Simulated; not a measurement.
CrWN₂ (R3m); spiral at q = 0.

```
Cr W N
1.0
     1.42846    0.82472    5.32955
    -1.42846    0.82472    5.32955
     0.00000   -1.64944    5.32955
Cr W N
1 1 2
Direct
  0.16791 0.16791 0.16791
  0.00161 0.00161 0.00161
  0.58305 0.58305 0.58305
  0.75263 0.75263 0.75263
```

Geometry: a structure from the Materials Project; nothing is relaxed.

Functional, mesh and filling: PBE, 12×12×12 k mesh, Fermi–Dirac smearing of 0.03 eV. PAW means the program on its default frozen-core files. Site moments are integrated in spheres about the atoms. Start moments (μB): Cr1 1.4.

The self-consistent cycle went as follows.

```
iteration  Harris–Foulkes energy less the last (meV)  density residual (eV)  ∫|m| (μB)
        1                                  -4678.365                5.1e+01     1.4001
        2                                  -1123.191                5.7e+00     1.1812
        3                                   -306.662                2.6e+00     1.3082
        4                                    -36.968                4.2e-01     1.3615
        5                                      7.074                1.4e-01     1.3805
        6                                     16.942                2.3e-02     1.4700
        7                                     18.127                5.5e-03     1.5167
        8                                     13.874                8.9e-04     1.5490
        9                                     10.385                2.2e-04     1.5759
       10                                      6.939                5.0e-05     1.5896
       11                                      1.277                2.3e-03     1.6449
       12                                      0.159                2.2e-03     1.6918
       13                                      0.106                4.6e-05     1.7074
       14                                      0.033                2.0e-05     1.7191
       15                                      0.007                1.3e-06     1.7291
       16                                      0.000                1.4e-06     1.7326
       17                                      0.000                4.7e-07     1.7332
       18                                      0.000                2.3e-08     1.7334
       19                                      0.000                3.2e-09     1.7335
```

Site moments (μB): Cr1 1.41, W2 0.02, N3 0.01, N4 0.00. Cell moment 1.66 μB in the turning frame.

The runs typed with the search for lower states off end where their start leads. Spin–orbit coupling is left out although heavy atoms are present. The magnetic state is the one that this cell and start allow. It needn't be the compound's measured order, which may need a larger cell or be absent.

Run time: the run behind this (4 atoms in its input) needed 46 s of wall time on 2 threads of Intel Xeon Platinum 8488C (Sapphire Rapids), with a peak memory of 0.86 GiB. The command was `dft run input.yaml --threads 2 --pin off --max-ram 6144MiB --backend cpu --events-out ev --progress --plain --runs-dir out`. The host was shared, so the time is rough. The program was a development build.
